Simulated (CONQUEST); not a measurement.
Crystal: Pd.

```
Pd
1.0
     2.75277    0.00000    0.00000
     0.00000    2.75277    0.00000
     0.00000    0.00000    3.89300
Pd
2
Direct
  0.00000 0.00000 0.00000
  0.50000 0.50000 0.50000
```

Base run:

```yaml
Program: CONQUEST 1.3
Functional: PBE
Potentials_or_basis: PseudoDojo NC PBE, SZ, grid cutoff 120 Ha
k_mesh: 8 × 8 × 6
Occupations: fermi-dirac, width 0.05 eV
Spin: no spin polarisation
```

Its results: band gap on the k mesh none (metal or under the smearing width); pressure 26.5 GPa.

The run is repeated on the same cell with these changes: potentials or basis from PseudoDojo NC PBE, SZ, grid cutoff 120 Ha to PseudoDojo NC PBE, DZ, grid cutoff 120 Ha. What comes out?

Band gap on the k mesh none (metal or under the smearing width); pressure 6.6 GPa.

Caveats: the atomic basis is small; the basis of atomic orbitals isn't converged, which shifts pressures, moduli and gaps; the run breaks the cell's symmetry a little; so large a pressure means that the cell lies far from this level's equilibrium, or that cutoff or potentials fall short (some runs).

Timing: of two timed runs behind this (PBE single point), the shorter needed 14 s of wall time and the longer 32 s, on one thread of Intel Xeon 6975P-C (Granite Rapids). Launch command: `Conquest`. The hosts were shared with other jobs.
